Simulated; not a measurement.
BaMn2P2:

```
CELL_PARAMETERS angstrom
-2.01850 2.01850 6.53050
2.01850 -2.01850 6.53050
2.01850 2.01850 -6.53050
ATOMIC_POSITIONS crystal
Ba 0.00000 0.00000 0.00000
Mn 0.25000 0.75000 0.50000
Mn 0.75000 0.25000 0.50000
P 0.64300 0.64300 0.00000
P 0.35700 0.35700 0.00000
```

- Program: an electronic-structure code
- Task: relaxation of cell and atoms
- Functional: BLYP
- Potentials or basis: built-in PAW
- Cutoff: 420 eV (not typed: the program's choice for these potentials)
- k mesh: 9 × 9 × 9
- Occupations: fermi-dirac, width 0.05 eV
- Spin: collinear spin, ferromagnetic start
- Starting moments: [0.0, 4.0, 4.0, 0.0, 0.0] μB

At the start: volume 21.29 Å³/atom.

Question: Where does the relaxation end?

Answer: It ends after 7 steps and the volume is 19.69 Å³/atom (-7.5 %); space group I4/mmm (No. 139, to 0.05 Å); moment 2.93 μB per cell.

Step by step:
| step | energy change (eV) | largest force (eV/Å) | volume (Å³) |
| --- | --- | --- | --- |
| 1 | 0.0000 | 1.3701 | 106.43 |
| 2 | -0.3891 | 0.7410 | 102.08 |
| 3 | -0.4578 | 0.3458 | 96.78 |
| 4 | -0.4848 | 0.0311 | 98.27 |
| 5 | -0.4850 | 0.0022 | 98.56 |
| 6 | -0.4850 | 0.0019 | 98.47 |
| 7 | -0.4843 | 0.0021 | 98.47 |

Final structure:
```
Ba Mn P
1.0
    -1.93442    1.93442    6.57857
     1.93442   -1.93442    6.57857
     1.93442    1.93442   -6.57857
Ba Mn P
1 2 2
Direct
  0.00000 0.00000 0.00000
  0.25000 0.75000 0.50000
  0.75000 0.25000 0.50000
  0.65426 0.65426 0.00000
  0.34574 0.34574 0.00000
```

Caveat: the plane-wave basis is chosen anew once the cell has moved, so the energies of steps on either side of that aren't comparable; only a ferromagnetic start was run, and an antiferromagnetic order may lie lower in energy; the PAW data sets come from PBE, with cores solved anew for the run's functional, which leaves a small shift of forces and pressure.

Time and hardware: the BLYP cell relaxation behind this (5 atoms in its input) took 4.5 min of wall time on 2 threads of Intel Xeon at 2.5 GHz (Skylake/Cascade Lake), with a peak memory of 0.74 GiB. The command was `dft run input.yaml --threads 2 --pin off --max-ram 5632MiB --backend cpu --events-out ev --progress --plain --runs-dir out`. The host was shared, so the time is rough. The program was a development build.
